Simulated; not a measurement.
# ZnAg: moving Ag off its site

ZnAg, Pm-3m, a = 3.156 Å (as given, not relaxed at this level: -1.5 GPa). The structure is a COD entry; whether it is the stable form wasn't checked. The program: r2SCAN, PAW, 500 eV, Γ-centred 16×16×16 mesh on 2 atoms, Gaussian smearing 0.15 eV; no spin polarisation.

```yaml
crystal:
  lattice:
    - [3.15600, 0.00000, 0.00000]
    - [0.00000, 3.15600, 0.00000]
    - [0.00000, 0.00000, 3.15600]
  atoms:
    - { symbol: Zn, position: [0.50000, 0.50000, 0.50000] }
    - { symbol: Ag, position: [0.00000, 0.00000, 0.00000] }
```

Atom 2 (Ag) moves by x along the unit vector (-0.577, -0.577, -0.577), with its periodic images; all else is held. y is the free energy of the cell over the start, F the force along the path summed over the moved atoms. Symmetry makes y even in x.

| x (Å) | y (meV) | F (eV/Å) |
| --- | --- | --- |
| -0.1000 | ? | ? |
| -0.0500 | 4.18 | 0.17 |
| 0.0000 | 0.00 | 0.00 |
| 0.0125 | 0.26 | -0.04 |
| 0.0250 | 1.04 | -0.08 |
| 0.0375 | 2.35 | -0.13 |
| 0.0625 | 6.55 | -0.21 |
| 0.0750 | 9.45 | -0.25 |
| 0.0875 | 12.91 | -0.30 |

Fit y = c2 x² + c4 x⁴ to the energies of the other rows, give the force constant, and predict energy and force of the missing row.

Least squares on the rows shown. y = 1665.7 x² + 2656.9 x⁴. The force constant is 2 c2 = 3.33 eV/Å² (for all images moving together, not for a lone atom). With two atoms in a cubic cell this is the optical mode at Γ (in a metal it hangs on mesh and smearing): ω = 521.5 √(2 c2/μ) = 149 cm⁻¹ for μ = 40.71 u. The force −dy/dx at the missing row is 0.34 eV/Å (computed 0.34). At x = -0.1000 the fit asked for gives 16.92 meV. The run gave 16.92 meV, the same to the digits shown.

Run times: 9 of the runs behind this (r2SCAN single point; inputs of 2 atoms) took 14 to 70 s of wall time each (median 50 s), on one thread of Arm Neoverse V1 or Arm Neoverse V2. Launch command: `dft run input.yaml --threads 1 --pin off --max-ram 2560MiB --backend cpu --events-out ev --progress --plain --runs-dir out`. The hosts were shared, and the program was a development build.
